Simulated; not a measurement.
AlCu: moving Cu off its site

AlCu, Pm-3m, a = 2.998 Å (as given, not relaxed at this level: -4.9 GPa). The structure is a Materials Project entry; whether it is the stable form wasn't checked. The program: r2SCAN, PAW, 500 eV, Γ-centred 16×16×16 mesh on 2 atoms, Gaussian smearing 0.15 eV; no spin polarisation.

```yaml
crystal:
  lattice:
    - [2.99751, 0.00000, 0.00000]
    - [0.00000, 2.99751, 0.00000]
    - [0.00000, 0.00000, 2.99751]
  atoms:
    - { symbol: Al, position: [0.00000, 0.00000, 0.00000] }
    - { symbol: Cu, position: [0.50000, 0.50000, 0.50000] }
```

Atom 2 (Cu) moves by x along the unit vector (-0.577, -0.577, -0.577), with its periodic images; all else is held. y is the free energy of the cell over the start, F the force along the path summed over the moved atoms. Symmetry makes y even in x.

```
  x (Å) y (meV) F (eV/Å)
-0.3000        ?         ?
-0.1500     46.1      0.63
 0.0000      0.0      0.00
 0.0375      2.8     -0.15
 0.0750     11.3     -0.30
 0.1125     25.6     -0.46
 0.1875     73.1     -0.81
 0.2250    107.2     -1.01
 0.2625    149.0     -1.23
```

Fit y = c2 x² + c4 x⁴ to the energies of the other rows, give the force constant, and predict energy and force of the missing row.

Least squares on the rows shown. y = 1993.1 x² + 2457.2 x⁴. The force constant is 2 c2 = 3.99 eV/Å², for the cell as given, at -4.9 GPa (for all images moving together, not for a lone atom). With two atoms in a cubic cell this is the optical mode at Γ (in a metal it hangs on mesh and smearing): ω = 521.5 √(2 c2/μ) = 239 cm⁻¹ for μ = 18.94 u. The force −dy/dx at the missing row is 1.46 eV/Å (computed 1.47). At x = -0.3000 the fit asked for gives 199.3 meV. The run gave 199.5 meV, so the fit is 0.2 meV too low, a small miss on the scale of the series.

Run times: 9 of the runs behind this (r2SCAN single point; inputs of 2 atoms) took 22 to 32 s of wall time each (median 29 s), on one thread of AMD EPYC (Zen 3) or Arm Neoverse V2. Launch command: `dft run input.yaml --threads 1 --pin off --max-ram 2560MiB --backend cpu --events-out ev --progress --plain --runs-dir out`. The hosts were shared, and the program was a development build.
